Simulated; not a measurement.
This input for GdTiSi was spoiled on purpose:

```yaml
crystal:
  lattice:
    - [4.0534458891, 0.0, 0.0]
    - [0.0, 4.0534458891, 0.0]
    - [0.0, 0.0, 7.6446344993]
  atoms:
    - { symbol: Gd, position: [0.5, 0.0, 0.6516751391], spin: 2.0 }
    - { symbol: Gd, position: [0.0, 0.5, 0.3483248609], spin: 7.0 }
    - { symbol: Ti, position: [0.0, 0.0, 0.0] }
    - { symbol: Ti, position: [0.5, 0.5, 0.0] }
    - { symbol: Si, position: [0.5, 0.0, 0.230555948] }
    - { symbol: Si, position: [0.0, 0.5, 0.769444052] }
basis:
  ecutwfc: 420
  ecutrho_ratio: 4
kpoints:
  mp_grid: { grid: [8, 8, 4] }
hamiltonian:
  xc: pbe
scf:
  occupations: { method: gaussian, width: 0.05 }
  max_iter: 50
output:
  forces: true
  stress: true
```

Launched as:
```sh
dft run input.yaml --threads 4 --pin off --max-ram 8192MiB --backend cpu --events-out ev --progress --plain --runs-dir out
```

**Question.** What is wrong with it?

**Answer.** A moment without spin polarisation. Against the sound input: magnetization: {"spin_polarized": true} → null; crystal.atoms[0].spin: 2.0 (the cap on iterations is only a precaution).

What the program printed:

```
Error: inconsistent input (magnetization.spin_polarized): false but per-atom `spin:`, `per_species`, `initial_magnetization`, `magnetic_field`, or `spin_locking` is set
```

The input was refused before any iteration. It ran for 0.03 s on 4 threads of Intel(R) Xeon(R) Platinum 8375C CPU @ 2.90GHz (Ice Lake), on a shared host, peak memory 0.041 GiB. The run before the change (PBE, 420 eV, 8×8×4 mesh) gave:

| run | P (GPa) | gap on the mesh (eV) | cell moment (μB) | largest force component (eV/Å) |
| --- | --- | --- | --- | --- |
| sound | 0.0 | metal | 14.21 | 0.003 |

The chain of runs began from a cell as deposited in COD, expanded in volume.

Of that run: Without a U the 4f levels of Gd lie too near the Fermi level, so their share of the states there, and what hangs on it, is overstated. The run wasn't fully tested for a lower electronic state.
